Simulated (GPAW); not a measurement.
The system is Zn.

```xyz
2
Lattice="2.6700 0.0000 0.0000 -1.3350 2.3123 0.0000 0.0000 0.0000 4.9660" Properties=species:S:1:pos:R:3 pbc="T T T"
Zn    1.3350    0.7708    3.7245
Zn    0.0000    1.5415    1.2415
```

```yaml
Program: GPAW 26.7.0
Task: relaxation of cell and atoms
Functional: PBEsol
Dispersion: D3(BJ)+ATM
Potentials_or_basis: PAW data sets generated in the run's folder for this functional
Cutoff: 600 eV
Basis: pw
k_mesh: 10 × 10 × 5
Occupations: fermi-dirac, width 0.05 eV
Spin: no spin polarisation
```

At the start: pressure -9.0 GPa; volume 15.33 Å³/atom.

Q: How do energy, volume and symmetry change on relaxing?

A: Over 7 steps the energy falls by 51.6 meV/atom and the volume is 13.64 Å³/atom (-11.0 %); space group P6_3/mmc (No. 194, to 0.05 Å).

The path:
```tsv
step	energy change (eV)	largest force (eV/Å)	pressure (GPa)	volume (Å³)
1	0.0000	0.0000	-8.99	30.66
2	-0.0297	0.0000	-7.86	30.10
3	-0.0974	0.0000	1.99	26.94
4	-0.1014	0.0000	-0.40	27.51
5	-0.1019	0.0000	-0.22	27.46
6	-0.1032	0.0000	0.25	27.25
7	-0.1033	0.0000	0.10	27.27
```

Final structure:
```cif
data_structure
_symmetry_space_group_name_H-M 'P 1'
_symmetry_Int_Tables_number 1
_cell_length_a 2.5767
_cell_length_b 2.5767
_cell_length_c 4.7432
_cell_angle_alpha 90.000
_cell_angle_beta 90.000
_cell_angle_gamma 120.000
_cell_volume 27.27
loop_
_atom_site_label
_atom_site_type_symbol
_atom_site_fract_x
_atom_site_fract_y
_atom_site_fract_z
_atom_site_occupancy
Zn1 Zn 0.66667 0.33333 0.75000 1
Zn2 Zn 0.33333 0.66667 0.25000 1
```

Caveat: the real-space grid changes only in steps as the cell moves; pairwise dispersion overbinds metals, which lowers pressure and volume.

The GPAW run behind this (2 atoms in its input) took 4 min (wall time) on one thread of Intel Xeon at 2.5 GHz (Skylake/Cascade Lake). The host was shared with other jobs.
